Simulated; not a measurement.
The system is TiAs.

```
As Ti
1.0
     3.68019    0.00000    0.00000
    -1.84009    3.18714    0.00000
     0.00000    0.00000    6.02367
As Ti
2 2
Direct
  0.33333 0.66667 0.25000
  0.66667 0.33333 0.75000
  0.00000 0.00000 0.00000
  0.00000 0.00000 0.50000
```

The cell is a database's computed one.

Base run:

| Quantity | Value |
| --- | --- |
| Program | unnamed code |
| Functional | PBEsol |
| Dispersion | D3(BJ) |
| Potentials or basis | built-in PAW |
| Cutoff | 420 eV |
| Density cutoff | 1680 eV |
| k mesh | 8 × 8 × 5 |
| Occupations | fermi-dirac, width 0.02 eV |
| Spin | no spin polarisation |

Its results: band gap on the k mesh none (metal or under the smearing width); pressure -8.3 GPa.

Q: The run is repeated on the same cell with these changes: dispersion from D3(BJ) to none; occupations from fermi-dirac, width 0.02 eV to gaussian, width 0.02 eV. What comes out?

A: Band gap on the k mesh none (metal or under the smearing width); pressure -3.6 GPa.

Caveats: the PAW data sets come from PBE, with cores solved anew for the run's functional, which leaves a small shift of forces and pressure; pairwise dispersion overbinds metals, which lowers pressure and volume (some runs).

Not every run made on this cell is shown here.

Wall times with 4 atoms in the input: PBEsol single point, 3.9 s; PBEsol+D3(BJ) band structure, 9.6 s. They ran on one thread of Intel Xeon at 2.3 GHz. Launch command: `dft run input.yaml --threads 1 --pin off --max-ram 3584MiB --backend cpu --events-out ev --progress --plain --runs-dir out`. Each time covers all that its run computed. The hosts were shared with other jobs. The program was a development build.
